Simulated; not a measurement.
ThTeO, space group P4/nmm, a convergence test of the plane-wave cutoff

Program: the program's Python interface.

Input file `thteo.xyz`:
```text
6
Lattice="4.128 0.0 0.0 0.0 4.128 0.0 0.0 0.0 7.558" Properties=species:S:1:pos:R:3 pbc="T T T"
Th    2.06400000    0.00000000    1.29098198
Th    0.00000000    2.06400000    6.26701802
Te    2.06400000    0.00000000    4.79781840
Te    0.00000000    2.06400000    2.76018160
O     0.00000000    0.00000000    0.00000000
O     2.06400000    2.06400000    0.00000000
```

Notebook, run cell by cell (the value of a cell's last expression is shown):

```python
import csv

import dft as az
```

```python
structure = az.Crystal.from_extxyz("thteo.xyz")
```

```python
job = structure.calculation()
job = job.kpoints(mesh=(6, 6, 4), center="gamma")
job = job.functional(az.Functional.PBESOL).occupations(az.OccupationsMethod.FERMI_DIRAC, width=0.05)
job = job.forces()
job = job.stress()
```

```python
rows = []
for value in [250, 325, 400, 475, 550, 625]:
    summary = job.basis(value).run().report
    rows.append((value, summary["free_energy_ev"] / len(summary["lattice"]["sites"]), summary["n_iterations"], sum(summary["stress_gpa"][i][i] for i in range(3)) / 3, max(abs(f) for row in summary["forces_ev_ang"] for f in row), summary["n_pw"]))
```

    DeckWarning: basis.ecutwfc = 250 eV is below the records' recommended 420 eV, and the density's cutoff is lower with it unless basis.ecutrho_ratio is high enough to keep the records' density cutoff: compare with a run at a higher cutoff
    DeckWarning: basis.ecutwfc = 325 eV is below the records' recommended 420 eV, and the density's cutoff is lower with it unless basis.ecutrho_ratio is high enough to keep the records' density cutoff: compare with a run at a higher cutoff
    DeckWarning: basis.ecutwfc = 400 eV is below the records' recommended 420 eV, and the density's cutoff is lower with it unless basis.ecutrho_ratio is high enough to keep the records' density cutoff: compare with a run at a higher cutoff

```python
with open("ecut.csv", "w", newline="") as handle:
    writer = csv.writer(handle)
    writer.writerow(["cutoff (eV)", "F/atom (eV)", "iterations", "P (GPa)", "max component (eV/A)", "plane waves"])
    writer.writerows([round(v, 5) if isinstance(v, float) else v for v in row] for row in rows)
```

```python
for row in rows[:-1]:
    shift = 1000 * (row[1] - rows[-1][1])
    print(f"{row[0]}: {shift:+.2f} meV/atom" + ("  (within 2 meV)" if abs(shift) < 2 else ""))
```

    250: +1050.77 meV/atom
    325: +83.98 meV/atom
    400: +5.92 meV/atom
    475: +0.61 meV/atom  (within 2 meV)
    550: +0.18 meV/atom  (within 2 meV)

File `ecut.csv` afterwards:
```csv
cutoff (eV),F/atom (eV),iterations,P (GPa),max component (eV/A),plane waves
250,-6840.26335,8,-2.80517,0.27507,1171
325,-6841.23014,8,-2.43954,0.40568,1719
400,-6841.30819,8,-2.62275,0.44543,2377
475,-6841.31351,8,-2.6327,0.44695,3051
550,-6841.31394,8,-2.63651,0.44777,3765
625,-6841.31412,8,-2.63887,0.44832,4579
```

From 475 eV on it stays within 2 meV an atom of the value at 625 eV; the first row (250 eV) is off by 1050.8 meV and the last but one by 0.18 meV. The energy falls steadily, as expected when plane waves are added. The pressure moves from -2.81 to -2.64 GPa (the program's stress holds a Pulay correction, so it settles early). The last run costs about 3.3 times the first.

Caveats:
- The gap on the mesh is very small: such values hang on mesh and functional, which can close or open them.
- Pressure is positive in compression.
- Spin-orbit coupling, which matters for elements this heavy, is left out.
- The starting cell is as deposited in a crystallographic database; the results hold for this polymorph, which needn't be the stable one.
- Warnings are shown shortened and without file and line.
- Shifts are counted from the last row, which is itself no proven limit.
- Hardware and time: 57 s on 1 thread of Arm Neoverse V2 (shared host), peak memory 0.64 GiB.
